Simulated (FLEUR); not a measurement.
# SnS2 (Berndtite-2T) (P-3m1) in FLEUR: further runs

The runs below take SnS2 (Berndtite-2T) through band structure, with PBEsol, LDA.

All numbers are computed with FLEUR MaX-R8.1 (later development tree); they aren't measurements. Logs are shortened: lines on timing, memory, paths and dates and some standing lists are left out, and cuts for length are marked.

## 1. The structure

Symmetry: P-3m1, No. 164, trigonal system. Conventional cell: a = 3.639 Å, b = 3.639 Å, c = 5.868 Å, α = 90.00°, β = 90.00°, γ = 120.00°. Around Sn (site symmetry -3m) lie 6 S at 2.56 Å. Around S (site symmetry 3m) lie 3 Sn at 2.56 Å.

## 2. Band structure, PBEsol

Contents of inp.xml:

```xml
<?xml version="1.0" encoding="UTF-8" standalone="no"?>
<fleurInput fleurInputVersion="0.39">
   <comment>
      SnS2                                                                                                
   </comment>
   <calculationSetup>
      <cutoffs Kmax="4.8" Gmax="14.9" GmaxXC="14.9" numbands="0"/>
      <scfLoop itmax="60" minDistance="0.00001" maxIterBroyd="15" imix="Anderson" alpha="0.05" precondParam="0.0" spinf="2.0" sdNocoIR="T"/>
      <coreElectrons ctail="T" frcor="F" kcrel="0" coretail_lmax="0"/>
      <xcFunctional name="PBEs" relativisticCorrections="F"/>
      <magnetism jspins="1"/>
      <soc l_soc="F" theta="0.0" phi="0.0" spav="F"/>
      <expertModes spex="0" secvar="F"/>
      <geometryOptimization l_f="F" forcealpha="1.0" forcemix="BFGS" epsdisp="0.00001" epsforce="0.00001"/>
      <ldaU l_linMix="F" mixParam="0.05" spinf="1.0"/>
   </calculationSetup>
   <cell>
      <bzIntegration valenceElectrons="34.0" mode="hist" fermiSmearingEnergy="0.00183747">
         <kPointListSelection listName="default-1"/>
         <!-- k-points included here -->
         <xi:include xmlns:xi="http://www.w3.org/2001/XInclude" href="kpts.xml"> </xi:include>
      </bzIntegration>
      <!-- symmetry operations included here -->
      <xi:include xmlns:xi="http://www.w3.org/2001/XInclude" href="sym.xml"> </xi:include>
      <bulkLattice scale="1.0">
         <bravaisMatrix>
            <row-1>    6.8767133674193994     0.0000000000000000     0.0000000000000000</row-1>
[... 33 lines left out ...]
         <lo type="SCLO" l="1" n="3" eDeriv="2"/>
         <lo type="SCLO" l="2" n="3" eDeriv="2"/>
         <lo type="SCLO" l="3" n="4" eDeriv="2"/>
      </species>
   </atomSpecies>
   <atomGroups>
      <atomGroup species="Tin (Sn)">
         <relPos label="                   1">.0000000000 .0000000000 .0000000000</relPos>
         <force calculate="T" relaxXYZ="TTT"/>
      </atomGroup>
      <atomGroup species="Sulfur (S)">
         <relPos label="                   2">-1.000/3.000 1.000/3.000 -1.000/4.000</relPos>
         <relPos label="                   3">1.000/3.000 -1.000/3.000 1.000/4.000</relPos>
         <force calculate="T" relaxXYZ="TTT"/>
      </atomGroup>
   </atomGroups>
   <output dos="F" band="F" slice="F">
      <checks vchk="F" cdinf="F"/>
      <bandDOS minEnergy="-.5*Htr" maxEnergy="0.5*Htr" sigma="0.015" storeEVData="T"/>
      <vacuumDOS vacdos="F" integ="F" star="F" nstars="0" locx1="0.0" locy1="0.0" locx2="0.0" locy2="0.0" nstm="0" tworkf="0.0"/>
      <unfoldingBand unfoldBand="F" supercellX="1" supercellY="1" supercellZ="1"/>
      <plotting iplot="0" polar="F">
         <plot TwoD="T" vec1="  1.0  0.0  0.0" vec2="  0.0  1.0  0.0" vec3="  0.0  0.0  1.0" zero="  0.0  0.0  0.0" file="plot"/>
      </plotting>
      <chargeDensitySlicing numkpt="0" minEigenval="0.0" maxEigenval="0.0" nnne="0" pallst="F"/>
      <specialOutput eonly="F"/>
      <moessbauerParams electricFieldGradient="T" isomerShift="T" coreHyperfine="T" valenceHyperfine="T"/>
      <magneticCircularDichroism mcd="F" energyLo="-10.0" energyUp="0.0"/>
   </output>
  <!-- We include the file relax.xml here to enable relaxations (see documentation) -->
  <xi:include xmlns:xi="http://www.w3.org/2001/XInclude" href="relax.xml"> <xi:fallback/> </xi:include>
</fleurInput>
```

Contents of crystal.txt:

```
SnS2
&input cartesian=F /
3.6390000000  0.0000000000  0.0000000000
-1.8195000000  3.1514664444  0.0000000000
0.0000000000  0.0000000000  5.8680000000
1.8897261246
1.0 1.0 1.0

3
50 0.0000000000  0.0000000000  0.0000000000
16 0.6666666667  0.3333333333  0.7500000000
16 0.3333333333  0.6666666667  0.2500000000

&kpt div1=8 div2=8 div3=5 gamma=T /
```

Contents of inp.xml (bands):

```
<?xml version="1.0" encoding="UTF-8" standalone="no"?>
<fleurInput fleurInputVersion="0.39">
   <comment>
      SnS2                                                                                                
   </comment>
   <calculationSetup>
      <cutoffs Kmax="4.8" Gmax="14.9" GmaxXC="14.9" numbands="0"/>
      <scfLoop itmax="60" minDistance="0.00001" maxIterBroyd="15" imix="Anderson" alpha="0.05" precondParam="0.0" spinf="2.0" sdNocoIR="T"/>
      <coreElectrons ctail="T" frcor="F" kcrel="0" coretail_lmax="0"/>
      <xcFunctional name="PBEs" relativisticCorrections="F"/>
      <magnetism jspins="1"/>
      <soc l_soc="F" theta="0.0" phi="0.0" spav="F"/>
      <expertModes spex="0" secvar="F"/>
      <geometryOptimization l_f="F" forcealpha="1.0" forcemix="BFGS" epsdisp="0.00001" epsforce="0.00001"/>
      <ldaU l_linMix="F" mixParam="0.05" spinf="1.0"/>
   </calculationSetup>
   <cell>
      <bzIntegration valenceElectrons="34.0" mode="hist" fermiSmearingEnergy="0.00183747">
         <kPointListSelection listName="path-1"/>
         <!-- k-points included here -->
         <xi:include xmlns:xi="http://www.w3.org/2001/XInclude" href="kpts.xml"> </xi:include>
      </bzIntegration>
      <!-- symmetry operations included here -->
      <xi:include xmlns:xi="http://www.w3.org/2001/XInclude" href="sym.xml"> </xi:include>
      <bulkLattice scale="1.0">
         <bravaisMatrix>
[... 32 lines left out ...]
         <energyParameters s="3" p="3" d="3" f="4"/>
         <lo type="SCLO" l="0" n="3" eDeriv="2"/>
         <lo type="SCLO" l="1" n="3" eDeriv="2"/>
         <lo type="SCLO" l="2" n="3" eDeriv="2"/>
         <lo type="SCLO" l="3" n="4" eDeriv="2"/>
      </species>
   </atomSpecies>
   <atomGroups>
      <atomGroup species="Tin (Sn)">
         <relPos label="                   1">.0000000000 .0000000000 .0000000000</relPos>
         <force calculate="T" relaxXYZ="TTT"/>
      </atomGroup>
      <atomGroup species="Sulfur (S)">
         <relPos label="                   2">-1.000/3.000 1.000/3.000 -1.000/4.000</relPos>
         <relPos label="                   3">1.000/3.000 -1.000/3.000 1.000/4.000</relPos>
         <force calculate="T" relaxXYZ="TTT"/>
      </atomGroup>
   </atomGroups>
   <output dos="F" band="T" slice="F">
      <checks vchk="F" cdinf="F"/>
      <bandDOS minEnergy="-.5*Htr" maxEnergy="0.5*Htr" sigma="0.015" storeEVData="T"/>
      <vacuumDOS vacdos="F" integ="F" star="F" nstars="0" locx1="0.0" locy1="0.0" locx2="0.0" locy2="0.0" nstm="0" tworkf="0.0"/>
      <unfoldingBand unfoldBand="F" supercellX="1" supercellY="1" supercellZ="1"/>
      <plotting iplot="0" polar="F">
         <plot TwoD="T" vec1="  1.0  0.0  0.0" vec2="  0.0  1.0  0.0" vec3="  0.0  0.0  1.0" zero="  0.0  0.0  0.0" file="plot"/>
      </plotting>
      <chargeDensitySlicing numkpt="0" minEigenval="0.0" maxEigenval="0.0" nnne="0" pallst="F"/>
      <specialOutput eonly="F"/>
      <moessbauerParams electricFieldGradient="T" isomerShift="T" coreHyperfine="T" valenceHyperfine="T"/>
      <magneticCircularDichroism mcd="F" energyLo="-10.0" energyUp="0.0"/>
   </output>
  <!-- We include the file relax.xml here to enable relaxations (see documentation) -->
  <xi:include xmlns:xi="http://www.w3.org/2001/XInclude" href="relax.xml"> <xi:fallback/> </xi:include>
</fleurInput>
```

Potentials or basis: all-electron, FLAPW.

The run is started by

```bash
> inpgen -f crystal.txt -profile fastHighL
> # inp.xml edited to the form shown
> mpirun -n 4 fleur_MPI -pe_per_kpt 1
> mpirun -n 4 fleur_MPI -pe_per_kpt 1   # second run, on inp.xml (bands)
```

The log of the run:

```text
Welcome to FLEUR        (www.flapw.de)
      MaX-Release 8.1          (www.max-centre.eu)

 ========== k-point set info ==========
 Selected k-point list: default-1
 k-point list type: mesh
 8 x 8 x 5
 Number of k points: 40

 ------------Calculation Setup---------------------------
 Number of MPI-tasks      :            4
 Number of PE/node        :            4
 Number of OMP-threads    :            1
 Using exactly            1  PE per kpt
 k-points in parallel     :            4
 Using exactly            1  PE per kpt
 Using exactly            1  PE per kpt
 pe's per k-point         :            1
 No of k-point loops      :           10
 Using exactly            1  PE per kpt
 Eigenvalue solver        :       lapack
 Number of basis functions:          961
 Approximate size of matrices (H+S) per k-point:         0.014 GB
 --------------------------------------------------------
 Iteration:     1   Distance:       7.88029559 me/bohr^3
 Iteration:     2   Distance:       7.20135456 me/bohr^3
 Iteration:     3   Distance:       3.37310535 me/bohr^3
 Iteration:     4   Distance:       1.14206802 me/bohr^3
 Iteration:     5   Distance:       1.00743332 me/bohr^3
 Iteration:     6   Distance:       0.28522536 me/bohr^3
 Iteration:     7   Distance:       0.13213366 me/bohr^3
 Iteration:     8   Distance:       0.08168784 me/bohr^3
 Iteration:     9   Distance:       0.01192835 me/bohr^3
 Iteration:    10   Distance:       0.01067379 me/bohr^3
 Iteration:    11   Distance:       0.00113396 me/bohr^3
 Iteration:    12   Distance:       0.00042230 me/bohr^3
 Iteration:    13   Distance:       0.00010512 me/bohr^3
 Iteration:    14   Distance:       0.00001584 me/bohr^3
 Iteration:    15   Distance:       0.00001166 me/bohr^3
 Iteration:    16   Distance:       0.00001089 me/bohr^3
 Iteration:    17   Distance:       0.00000405 me/bohr^3

 ********************************************************************
 Run finished successfully
 Stop message:
   all done
 ********************************************************************
```

Wall time 56 s (4 MPI ranks of Intel Xeon Platinum 8488C (Sapphire Rapids), shared host).

Results:

```yaml
Free_energy: -189759.4337 eV
Band_gap_on_the_k_mesh: 1.37 eV, indirect (least direct gap 1.87 eV)
Band_gap_along_the_path: 1.33 eV, indirect (least direct gap 1.87 eV)
Valence_electrons_inside_the_program's_atomic_spheres: Sn 19.75; S 4.00 (radii Sn 2.45, S 2.04 bohr)
```

Levels at the corners of the path, in eV from the valence-band top:
| point | band 15 | band 16 | band 17 | band 18 | band 19 | band 20 |
| --- | --- | --- | --- | --- | --- | --- |
| Γ | -0.39 | -0.39 | -0.01 | 1.86 | 3.49 | 5.33 |
| M | -2.63 | -1.10 | -0.32 | 1.63 | 4.33 | 5.77 |
| K | -3.30 | -1.47 | -1.47 | 1.95 | 6.90 | 6.90 |
| Γ | -0.39 | -0.39 | -0.01 | 1.86 | 3.49 | 5.33 |
| A | -0.77 | -0.25 | -0.25 | 3.06 | 3.58 | 5.07 |
| L | -1.86 | -0.78 | -0.68 | 1.41 | 4.53 | 5.40 |
| H | -3.69 | -0.37 | -0.37 | 3.03 | 5.24 | 5.24 |
| A | -0.77 | -0.25 | -0.25 | 3.06 | 3.58 | 5.07 |
| L | -1.86 | -0.78 | -0.68 | 1.41 | 4.53 | 5.40 |
| M | -2.63 | -1.10 | -0.32 | 1.63 | 4.33 | 5.77 |
| K | -3.30 | -1.47 | -1.47 | 1.95 | 6.90 | 6.90 |
| H | -3.69 | -0.37 | -0.37 | 3.03 | 5.24 | 5.24 |

Core levels (eV from the Fermi level):
```
atom                                                                                                                             levels
1 Sn  1s1/2 -28975.5, 2s1/2 -4369.0, 2p1/2 -4081.3, 2p3/2 -3850.8, 3s1/2 -838.9, 3p1/2 -722.0, 3p3/2 -679.9, 3d3/2 -473.1, 3d5/2 -464.4
 2 S                                                                            1s1/2 -2394.2, 2s1/2 -204.1, 2p1/2 -150.0, 2p3/2 -148.7
 3 S                                                                            1s1/2 -2394.2, 2s1/2 -204.1, 2p1/2 -150.0, 2p3/2 -148.7
```

Caveat: spin-orbit coupling is left out, which moves the levels of the heavy elements.

## 3. Band structure, LDA

Changes to inp.xml since step 2:

```diff
@@ -9,3 +9,3 @@
       <coreElectrons ctail="T" frcor="F" kcrel="0" coretail_lmax="0"/>
-      <xcFunctional name="PBEs" relativisticCorrections="F"/>
+      <xcFunctional name="vwn" relativisticCorrections="F"/>
       <magnetism jspins="1"/>
```

crystal.txt is that of step 2.

Changes to inp.xml (bands) since step 2:

```diff
@@ -9,3 +9,3 @@
       <coreElectrons ctail="T" frcor="F" kcrel="0" coretail_lmax="0"/>
-      <xcFunctional name="PBEs" relativisticCorrections="F"/>
+      <xcFunctional name="vwn" relativisticCorrections="F"/>
       <magnetism jspins="1"/>
```

Potentials or basis: all-electron, FLAPW.

The run is started by

```bash
> inpgen -f crystal.txt -profile fastHighL
> # inp.xml edited to the form shown
> mpirun -n 4 fleur_MPI -pe_per_kpt 1
> mpirun -n 4 fleur_MPI -pe_per_kpt 1   # second run, on inp.xml (bands)
```

Wall time 2.1 min (4 MPI ranks of Intel Xeon at 2.50GHz (Skylake/Cascade Lake), shared host).

The run converged. Its results:

```yaml
Free_energy: -189659.4809 eV
Band_gap_on_the_k_mesh: 1.28 eV, indirect (least direct gap 1.73 eV)
Band_gap_along_the_path: 1.24 eV, indirect (least direct gap 1.73 eV)
Valence_electrons_inside_the_program's_atomic_spheres: Sn 19.78; S 4.00 (radii Sn 2.45, S 2.04 bohr)
```

Levels at the corners of the path, in eV from the valence-band top:
| point | band 15 | band 16 | band 17 | band 18 | band 19 | band 20 |
| --- | --- | --- | --- | --- | --- | --- |
| Γ | -0.39 | -0.39 | -0.01 | 1.72 | 3.43 | 5.26 |
| M | -2.64 | -1.12 | -0.31 | 1.56 | 4.25 | 5.73 |
| K | -3.32 | -1.49 | -1.49 | 1.85 | 6.84 | 6.84 |
| Γ | -0.39 | -0.39 | -0.01 | 1.72 | 3.43 | 5.26 |
| A | -0.78 | -0.24 | -0.24 | 2.95 | 3.51 | 4.99 |
| L | -1.86 | -0.79 | -0.68 | 1.32 | 4.46 | 5.31 |
| H | -3.71 | -0.37 | -0.37 | 2.94 | 5.16 | 5.16 |
| A | -0.78 | -0.24 | -0.24 | 2.95 | 3.51 | 4.99 |
| L | -1.86 | -0.79 | -0.68 | 1.32 | 4.46 | 5.31 |
| M | -2.64 | -1.12 | -0.31 | 1.56 | 4.25 | 5.73 |
| K | -3.32 | -1.49 | -1.49 | 1.85 | 6.84 | 6.84 |
| H | -3.71 | -0.37 | -0.37 | 2.94 | 5.16 | 5.16 |

Core levels (eV from the Fermi level):
```csv
atom,levels
1 Sn,"1s1/2 -28956.5, 2s1/2 -4366.8, 2p1/2 -4080.9, 2p3/2 -3850.6, 3s1/2 -838.1, 3p1/2 -721.7, 3p3/2 -679.7, 3d3/2 -473.3, 3d5/2 -464.6"
2 S,"1s1/2 -2389.6, 2s1/2 -203.5, 2p1/2 -150.0, 2p3/2 -148.8"
3 S,"1s1/2 -2389.6, 2s1/2 -203.5, 2p1/2 -150.0, 2p3/2 -148.8"
```

Caveat: spin-orbit coupling is left out, which moves the levels of the heavy elements.
